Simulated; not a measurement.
# HfS: the cost of one run

Computed with an electronic-structure code (DFT LDA, scalar-relativistic, plane waves, PAW, unless a step's input says otherwise).

3 further runs of the same task are left out: 1 that didn't finish, 2 set aside as unsound or not needed.

## Step 1: The system as given

Symmetry: P-6m2, No. 187, hexagonal system. Conventional cell: a = 3.336 Å, b = 3.336 Å, c = 3.377 Å, α = 90.00°, β = 90.00°, γ = 120.00°. Hf (site symmetry -6m2) is surrounded by 6 S at 2.56 Å. S (site symmetry -6m2) is surrounded by 6 Hf at 2.56 Å.

Structure file:

```cif
data_structure
_symmetry_space_group_name_H-M 'P 1'
_symmetry_Int_Tables_number 1
_cell_length_a 3.3358
_cell_length_b 3.3358
_cell_length_c 3.3773
_cell_angle_alpha 90.000
_cell_angle_beta 90.000
_cell_angle_gamma 120.000
_cell_volume 32.55
loop_
_atom_site_label
_atom_site_type_symbol
_atom_site_fract_x
_atom_site_fract_y
_atom_site_fract_z
_atom_site_occupancy
Hf1 Hf 0.00000 0.00000 0.00000 1
S1 S 0.66667 0.33333 0.50000 1
```

It goes back to an entry of the Materials Project, which need not be the stable form.

It is the result of an earlier relaxation at this level (volume 16.27 Å³/atom; gap on the mesh: none (metal)).

## Step 2: Relaxing with r2SCAN

input.yaml

```yaml
crystal:
  lattice:
    - [3.3357621627, 0.0, 0.0]
    - [-1.6678810814, 2.8888547739, 0.0]
    - [0.0, 0.0, 3.3772987984]
  atoms:
    - { symbol: Hf, position: [0.0, 0.0, 0.0] }
    - { symbol: S, position: [0.6666666667, 0.3333333333, 0.5] }
basis:
  ecutwfc: 500
kpoints:
  mp_grid: { grid: [12, 12, 12] }
hamiltonian:
  xc: r2scan
scf:
  occupations: { method: fermi_dirac, width: 0.15 }
output:
  forces: true
  stress: true
  eigenvalues: true
  write_density: true
  write_potential: true
  elf: true
  volumetric_format: npy
relax:
  adjacent_minimum: "off"
  f_tol: 0.001
  max_steps: 60
  cell: { stress_tol: 0.01 }
```

On the command line:

```sh
> dft run input.yaml --threads 1 --pin off --max-ram 3072MiB --backend cpu --events-out ev --progress --plain --runs-dir out
```

Q: Estimate wall time and peak memory on 1 thread of Arm Neoverse V2, shared host.

About 1.9 min, with a peak of 0.51 GiB.
